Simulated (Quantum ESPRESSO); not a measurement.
# LuPd under changes of volume

One of the cells (19.913 Å³/atom); the others are scaled copies at fixed shape and fractional positions:

```
Lu Pd
1.0
     3.41500    0.00000    0.00000
     0.00000    3.41500    0.00000
     0.00000    0.00000    3.41500
Lu Pd
1 1
Cartesian
  0.0000 0.0000 0.0000
  1.7075 1.7075 1.7075
```

```yaml
Program: Quantum ESPRESSO 7.5
Functional: PBE
Potentials_or_basis: SSSP 1.3 efficiency PBE
Cutoff: 816 eV
Density_cutoff: 5987 eV
k_mesh: 8 × 8 × 8
Occupations: fermi-dirac, width 0.05 eV
Spin: no spin polarisation
```

| volume (Å³/atom) | energy over the lowest point (meV/atom) | pressure (GPa) |
| --- | --- | --- |
| 18.718 | 57.33 | 11.0 |
| 19.117 | ? | ? |
| 19.515 | 15.91 | 5.5 |
| 19.913 | 5.13 | 2.9 |
| 20.312 | 0.05 | 0.7 |
| 20.710 | 0.00 | -1.2 |
| 21.108 | 4.52 | -2.9 |

Q: What does the run at 19.117 Å³/atom give?

A: Energy over the lowest point 33.07 meV/atom; pressure 8.1 GPa.

Worked out: A Birch-Murnaghan fit of order 3 (a polynomial in V^(-2/3)) to the other rows has its minimum at 20.51 Å³/atom with B0 = V·E''(V) = 99 GPa and B' = 4.8. It gives 33.03 meV/atom at 19.117 Å³/atom, against the run's 33.07, and -dE/dV = 8.3 GPa, against 8.1.

Energies are extrapolated to zero smearing.

Time and hardware: 7 timed runs behind this (PBE single point; inputs of 2 atoms) needed 53 to 80 s of wall time each (median 57 s), on one thread of Arm Neoverse V1. Launch command: `OMP_NUM_THREADS=1 pw.x -in pw.in > pw.out`. The hosts were shared, so the times are rough.
